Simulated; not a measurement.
## TaSe2: convergence with smearing width

TaSe2:

```xyz
3
Lattice="1.7359 1.0022 6.7393 -1.7359 1.0022 6.7393 0.0000 -2.0044 6.7393" Properties=species:S:1:pos:R:3 pbc="T T T"
Ta    0.0000    0.0000   20.2165
Se    0.0000    0.0000   11.8107
Se    0.0000    0.0000   15.1409
```

Measurements of this composition are mostly on another form, of space group No. 194.

| Item | Value |
| --- | --- |
| Program | unnamed code |
| Task | convergence study |
| Functional | PBE |
| Potentials or basis | built-in PAW |
| Cutoff | 420 eV (not typed: the program's choice for these potentials) |
| k mesh | 8 × 8 × 8 |
| Occupations | gaussian, width 0.3 eV |
| Spin | no spin polarisation |

These are the settings of the first run; the series varies smearing width, with any setting tied to it.

Hardware: 2 threads of Intel(R) Xeon(R) Processor @ 2.50GHz (Skylake/Cascade Lake), with other jobs on the host.

The values tried are 0.3 eV, 0.2 eV, 0.15 eV, 0.1 eV, 0.05 eV, 0.025 eV, 0.01 eV, 0.005 eV, loosest first. From which on does the pressure stay within 0.1 GPa of the tightest run that finished?

From 0.2 eV on.

```
smearing width  energy less the tightest run, at zero smearing (meV/atom)  pressure (GPa)  largest force (eV/Å)  SCF cycles  CPU time (s)  peak memory (GiB)
        0.3 eV                                                      -3.87            0.89                 0.162           6            16                0.4
        0.2 eV                                                      -1.50            0.85                 0.157           6            16                0.4
       0.15 eV                                                      -0.82            0.82                 0.155           6            16                0.4
        0.1 eV                                                      -0.52            0.80                 0.158           6            16                0.4
       0.05 eV                                                      -0.11            0.78                 0.170           7            18                0.4
      0.025 eV                                                      -0.01            0.77                 0.179           7            16                0.4
       0.01 eV                                                      -0.01            0.76                 0.183           7            17                0.4
      0.005 eV                                                       0.00            0.76                 0.183           8            19                0.4
```

Against the tightest run, the energy stays within 1 meV/atom from 0.15 eV on; the largest force stays within 0.005 eV/Å from 0.025 eV on. Narrower smearing needs a denser k mesh, so at a fixed mesh the narrowest width isn't the most accurate. The tightest run that finished is the yardstick and may itself not be fully converged.

The run has no spin-orbit coupling, so splittings on Ta are missing.
